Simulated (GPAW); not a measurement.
Here is a GPAW 26.7.0 calculation.

run.py

```python
from ase import Atoms
from ase.filters import FrechetCellFilter
from ase.io import write
from ase.optimize import FIRE
from gpaw import GPAW, PW

atoms = Atoms(['As', 'As'],
              cell=[[1.8807968987, 1.0858785957, 3.5140619945],
                    [-1.8807968987, 1.0858785957, 3.5140619945],
                    [0.0, -2.1717571915, 3.5140619945]],
              scaled_positions=[[0.226, 0.226, 0.226],
                                [0.774, 0.774, 0.774]],
              pbc=True)

calc = GPAW(mode=PW(600),
            xc='MGGA_X_R2SCAN+MGGA_C_R2SCAN',
            kpts={'size': (6, 6, 6), 'gamma': True},
            occupations={'name': 'fermi-dirac', 'width': 0.05},
            nbands=13,
            convergence={'density': 1e-06, 'energy': 1e-06, 'eigenstates': 1e-10},
            maxiter=150,
            txt='gpaw.txt')
atoms.calc = calc
opt = FIRE(FrechetCellFilter(atoms), trajectory='relax.traj', logfile='-')
done = opt.run(fmax=0.05, steps=100)
calc.write('gs.gpw')
write('result.traj', atoms)
print('Converged:', done)
print('Cell:', atoms.cell.cellpar().round(4))
print('Volume:', round(atoms.get_volume(), 4))
print(atoms.get_scaled_positions().round(5))
```

Potentials or basis: GPAW PAW data sets (gpaw-data 1.2.1), pw.

Command:

```bash
$ OMP_NUM_THREADS=1 python run.py
```

Q: What does it give for the relaxed volume?

A: 22.05 Å³/atom.

Q: Predict the space group after relaxing (to 0.05 Å).

A: R-3m (No. 166).

Q: What does it give for the band gap on the k mesh?

A: None (metal or under the smearing width).

Forces in eV/Å, atoms in the order of the input:
```
As   0.000  0.000 -0.034
As   0.000  0.000  0.034
```

Caveat: the real-space grid changes only in steps as the cell moves; the PAW data sets were made with another functional, which shifts forces and pressure a little. Zero-point motion and thermal expansion aren't in these numbers.

Timing: a run of the r2SCAN cell relaxation behind this (2 atoms in its input) took 11 min of wall time on one thread of Arm Neoverse V1. The host was shared with other jobs, which can slow a run.
